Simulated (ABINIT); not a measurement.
TiSe2:

```
Se Ti
1.0
     3.53600    0.00000    0.00000
    -1.76800    3.06227    0.00000
     0.00000    0.00000    6.00400
Se Ti
2 1
Direct
  0.66667 0.33333 0.74480
  0.33333 0.66667 0.25520
  0.00000 0.00000 0.00000
```

Base run:

| Item | Value |
| --- | --- |
| Program | ABINIT 10.8.3 (patched build) |
| Functional | LDA |
| Potentials or basis | PseudoDojo NC SR LDA v0.4.1 standard |
| Cutoff | 1170 eV |
| k mesh | 7 × 7 × 4 |
| Occupations | fermi-dirac, width 0.05 eV |
| Spin | no spin polarisation |

Its results: band gap on the k mesh none (metal or under the smearing width); pressure -4.8 GPa; largest force 0.272 eV/Å.

Task: The run is repeated on the same cell with these changes: cutoff from 1170 eV to 1061 eV. What comes out?

Result: Band gap on the k mesh none (metal or under the smearing width); pressure -5.3 GPa; largest force 0.272 eV/Å.

Time and hardware: of two timed runs behind this (LDA single point; inputs of 3 atoms), the shorter took 46 s of wall time and the longer 51 s, on 4 MPI ranks of Arm Neoverse V1. The hosts were shared, so the times are rough.
